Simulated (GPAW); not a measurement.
# Cu2O (Cuprite) (Pn-3m) in GPAW: further runs, part 2 of 2

GPAW 26.7.0.

### Step 3. Equation of state, revPBE+D3

Input file run.py:

```python
from ase import Atoms
from ase.calculators.mixing import SumCalculator
from ase.eos import EquationOfState
from ase.io import Trajectory
from ase.units import GPa
from dftd3.ase import DFTD3
from gpaw import GPAW, PW

atoms = Atoms(['Cu', 'Cu', 'Cu', 'Cu', 'O', 'O'],
              cell=[[4.26, 0.0, 0.0],
                    [0.0, 4.26, 0.0],
                    [0.0, 0.0, 4.26]],
              scaled_positions=[[0.75, 0.25, 0.75],
                                [0.75, 0.75, 0.25],
                                [0.25, 0.75, 0.75],
                                [0.25, 0.25, 0.25],
                                [0.5, 0.5, 0.5],
                                [0.0, 0.0, 0.0]],
              pbc=True)

traj = Trajectory('eos.traj', 'w')
volumes, energies = [], []
for x in [0.94, 0.96, 0.98, 1.0, 1.02, 1.04, 1.06]:
    a = atoms.copy()
    a.set_cell(atoms.cell * x**(1 / 3), scale_atoms=True)
    calc = GPAW(mode=PW(800),
                xc='revPBE',
                kpts={'size': (5, 5, 5), 'gamma': True},
                occupations={'name': 'fermi-dirac', 'width': 0.05},
                nbands=51,
                convergence={'density': 1e-05, 'energy': 1e-05},
                maxiter=150,
                txt=f'eos-{x:.2f}.txt')
    a.calc = SumCalculator([calc, DFTD3(method='revpbe', damping='d3zero')])
    energies.append(a.get_potential_energy())
    volumes.append(a.get_volume())
    p = -a.get_stress()[:3].mean() / GPa
    calc.write(f'eos-{x:.2f}.gpw')
    traj.write(a)
    print(f'{x:.2f} {volumes[-1]:10.4f} A^3 {energies[-1]:14.6f} eV {p:9.3f} GPa', flush=True)

v0, e0, B = EquationOfState(volumes, energies, eos='birchmurnaghan').fit()
print(f'V0 = {v0:.4f} A^3, E0 = {e0:.6f} eV, B0 = {B / GPa:.2f} GPa')
```

Potentials or basis: the program's PAW data sets (release 1.2.1) made for this functional, pw.

Started as:

```
$ OMP_NUM_THREADS=1 python run.py
```

Hardware: 1 thread of Intel Xeon Platinum 8375C at 2.90GHz (Ice Lake), shared host.

The run converged. Its results:

| Property | Result |
| --- | --- |
| Equilibrium volume | 13.56 Å³/atom |
| Bulk modulus | 98 GPa |
| Pressure derivative of the bulk modulus | 4.9 |

Energy against volume, from the lowest point:
```csv
volume (Å³/atom),energy (meV/atom)
12.112,58.42
12.369,37.76
12.627,22.16
12.885,11.00
13.142,3.87
13.400,0.38
13.658,0.00
```

Caveat: with these Cu and Au data sets, volumes or pressures lay over 1.5 % or 2 GPa off other programs in two to four cells of ten; the run has no spin polarisation.

### Step 4. Equation of state, OLYP

Edit run.py of step 3 so:

```diff
@@ -1,3 +1,2 @@
 from ase import Atoms
-from ase.calculators.mixing import SumCalculator
 from ase.eos import EquationOfState
@@ -5,4 +4,5 @@
 from ase.units import GPa
-from dftd3.ase import DFTD3
-from gpaw import GPAW, PW
+from gpaw import GPAW, PW, setup_paths
+
+setup_paths.insert(0, '.')
 
@@ -26,3 +26,3 @@
     calc = GPAW(mode=PW(800),
-                xc='revPBE',
+                xc='GGA_X_OPTX+GGA_C_LYP',
                 kpts={'size': (5, 5, 5), 'gamma': True},
@@ -31,6 +31,7 @@
                 convergence={'density': 1e-05, 'energy': 1e-05},
+                eigensolver='davidson',
                 maxiter=150,
                 txt=f'eos-{x:.2f}.txt')
-    a.calc = SumCalculator([calc, DFTD3(method='revpbe', damping='d3zero')])
-    energies.append(a.get_potential_energy())
+    a.calc = calc
+    energies.append(a.get_potential_energy(force_consistent=True))
     volumes.append(a.get_volume())
```

Potentials or basis: PAW data sets generated in the run's folder for this functional, pw.

Started as:

```
$ gpaw-setup -f GGA_X_OPTX+GGA_C_LYP Cu O
$ OMP_NUM_THREADS=1 python run.py
```

It converged, with:

| Item | Value |
| --- | --- |
| Equilibrium volume | 14.08 Å³/atom (rough: see the caveat) |
| Bulk modulus | 91 GPa (rough) |

Energy against volume, from the lowest point:
| volume (Å³/atom) | energy (meV/atom) |
| --- | --- |
| 12.112 | 100.89 |
| 12.369 | 72.23 |
| 12.627 | 49.00 |
| 12.885 | 30.58 |
| 13.142 | 16.55 |
| 13.400 | 6.60 |
| 13.658 | 0.00 |

Caveat: with these Cu and Au data sets, volumes or pressures lay over 1.5 % or 2 GPa off other programs in two to four cells of ten; the minimum lies near or beyond the end of the volumes run; the run has no spin polarisation.

### Step 5. Band structure, optB88-vdW

Input file run.py:

```python
from ase import Atoms
from ase.dft.bandgap import bandgap
from ase.io import write
from gpaw import GPAW, PW

atoms = Atoms(['Cu', 'Cu', 'Cu', 'Cu', 'O', 'O'],
              cell=[[4.26, 0.0, 0.0],
                    [0.0, 4.26, 0.0],
                    [0.0, 0.0, 4.26]],
              scaled_positions=[[0.75, 0.25, 0.75],
                                [0.75, 0.75, 0.25],
                                [0.25, 0.75, 0.75],
                                [0.25, 0.25, 0.25],
                                [0.5, 0.5, 0.5],
                                [0.0, 0.0, 0.0]],
              pbc=True)

calc = GPAW(mode=PW(800),
            xc={'name': 'optB88-vdW', 'backend': 'libvdwxc'},
            kpts={'size': (5, 5, 5), 'gamma': True},
            occupations={'name': 'fermi-dirac', 'width': 0.05},
            nbands=51,
            convergence={'density': 1e-05, 'energy': 1e-05},
            maxiter=150,
            legacy_gpaw=True,
            txt='gpaw.txt')
atoms.calc = calc
energy = atoms.get_potential_energy()
forces = atoms.get_forces()
calc.write('gs.gpw')
write('result.traj', atoms)
print(f'Energy: {energy:.6f} eV')
print('Forces (eV/A):')
print(forces.round(4))
print('Fermi level:', round(calc.get_fermi_level(), 4), 'eV')
print(f'Gap: {bandgap(calc)[0]:.4f} eV, direct: {bandgap(calc, direct=True)[0]:.4f} eV')

path = atoms.cell.bandpath('GXMGRX,MR', npoints=100, eps=1e-4)
bs_calc = calc.fixed_density(kpts=path, symmetry='off', nbands=72,
                             convergence={'bands': 'CBM+6.0', 'eigenstates': 1e-6}, txt='bands.txt')
bs = bs_calc.band_structure()
bs.write('bs.json')
print(f'Gap on the path: {bandgap(bs_calc)[0]:.4f} eV')
```

Potentials or basis: GPAW PAW data sets (gpaw-data 1.2.1), pw.

Started as:

```
$ OMP_NUM_THREADS=1 python run.py
```

Results (log left out):

| Property | Result |
| --- | --- |
| Free energy | -115.2565 eV |
| Band gap on the k mesh | 0.65 eV, direct |
| Band gap along the path | 0.65 eV, direct |

Levels at the corners of the path, in eV from the valence-band top:
```
point  band 25  band 26  band 27  band 28  band 29  band 30  band 31  band 32
    Γ    -1.60     0.00     0.00     0.00     0.65     1.40     1.40     8.02
    X    -1.20    -1.20    -0.39    -0.39     2.37     2.37     4.37     4.37
    M    -1.21    -1.21    -0.65    -0.65     2.06     2.06     3.95     3.95
    Γ    -1.60     0.00     0.00     0.00     0.65     1.40     1.40     8.02
    R    -0.97    -0.58    -0.58    -0.58     2.61     2.61     2.61     4.97
    X    -1.20    -1.20    -0.39    -0.39     2.37     2.37     4.37     4.37
    M    -1.21    -1.21    -0.65    -0.65     2.06     2.06     3.95     3.95
    R    -0.97    -0.58    -0.58    -0.58     2.61     2.61     2.61     4.97
```

Caveat: the PAW data sets were made with another functional, which shifts forces and pressure a little.

### Step 6. The runs side by side

```csv
task,level,potentials or basis,cutoff (eV),band path,band points,eigensolver,older calculator (legacy_gpaw),grid spacing,gap on the mesh (eV)
band structure,PBE,"GPAW PAW data sets (gpaw-data 1.2.1), fd",-,"GXMGRX,MR",60,-,-,0.16 Å,0.55
equation of state,revPBE+D3,"the program's PAW data sets (release 1.2.1) made for this functional, pw",800,-,-,-,-,-,-
equation of state,OLYP,"PAW data sets generated in the run's folder for this functional, pw",800,-,-,davidson,-,-,-
band structure,optB88-vdW,"GPAW PAW data sets (gpaw-data 1.2.1), pw",800,"GXMGRX,MR",100,-,yes,-,0.65
```

Alike in all rows: no spin polarisation; cell as given; k mesh 5 × 5 × 5; smearing fermi-dirac 0.05 eV.

Caveats: with these Cu and Au data sets, volumes or pressures lay over 1.5 % or 2 GPa off other programs in two to four cells of ten (some runs); the run has no spin polarisation (some runs); the real-space grid adds noise to forces (some runs); the minimum lies near or beyond the end of the volumes run (some runs); the PAW data sets were made with another functional, which shifts forces and pressure a little (some runs).

Absolute energies hang on the potentials; compare differences alone.

### Step 7. Against experiment

Step 2. Measured gap of Cu2O: 2.17 eV (direct; quoted in “Importance of surface oxygen vacancies for ultrafast hot carrier relaxation and transport in Cu2O”, 2021, arxiv:2103.03167). This calculation gives 0.55 eV (-1.62 eV). So large a miss can be the level of theory's own, or it may mean another phase, state or a wrong row. The value is that of PBE, without temperature or zero-point motion. Semilocal functionals fall short of measured gaps as a rule.

Step 3. Against the measured bulk modulus of Cu2O, 112 GPa (quoted in “Phonons, Nature of Bonding and Their Relation to Anomalous Thermal Expansion Behavior of M2O (M=Au, Ag, Cu)”, 2013, arxiv:1311.4701), the calculated 98 GPa is off by -12.9 %. The fit is for a static lattice scaled at fixed shape and fixed fractional positions.

Step 5. Measured gap of Cu2O: 2.17 eV (direct; quoted in “Importance of surface oxygen vacancies for ultrafast hot carrier relaxation and transport in Cu2O”, 2021, arxiv:2103.03167). This calculation gives 0.65 eV (-1.52 eV). So large a miss can be the level of theory's own, or it may mean another phase, state or a wrong row. The value is that of optB88-vdW, without temperature or zero-point motion.
